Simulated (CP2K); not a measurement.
The system is LaAs.

```
La As
1.0
     3.90118    0.00000    0.00000
     0.00000    3.90118    0.00000
     0.00000    0.00000    3.38872
La As
1 1
Direct
  0.00000 0.00000 0.00000
  0.50000 0.50000 0.50000
```

The cell comes from a database or a generator and needn't be the stable form of this composition.

Base run:

```yaml
Program: CP2K 2026.2
Functional: RPBE
Potentials_or_basis: GTH_POTENTIALS La GTH-PBE-q11; POTENTIAL_UZH As GTH-PBE-q5; TZVP-MOLOPT-SR-GTH, TZVP-MOLOPT-PBE-GTH basis
Density_cutoff: 6123 eV
k_mesh: 7 × 7 × 8
Occupations: gaussian, width 0.02 eV
Spin: no spin polarisation
```

Its results: band gap on the k mesh none (metal or under the smearing width); pressure 2.4 GPa.

**Question.** The run is repeated on the same cell with these changes: functional from RPBE to PBE. What comes out?

**Answer.** Band gap on the k mesh none (metal or under the smearing width); pressure 1.0 GPa.

PBE binds more tightly than RPBE, so the same cell stands under less pressure.

Caveats: the basis of atomic orbitals isn't converged, which shifts pressures, moduli and gaps; the potentials were made for another functional, which shifts forces and pressure (some runs).

Wall-clock times with 2 atoms in the input: PBE single point, 75 s; RPBE single point, 83 s. They ran on one thread of Intel Xeon Platinum 8488C (Sapphire Rapids). Launch command: `OMP_NUM_THREADS=1 cp2k.psmp -i laas_scf.inp -o laas_scf.out`. Each time covers all that its run computed. The hosts were shared with other jobs, which can slow a run.
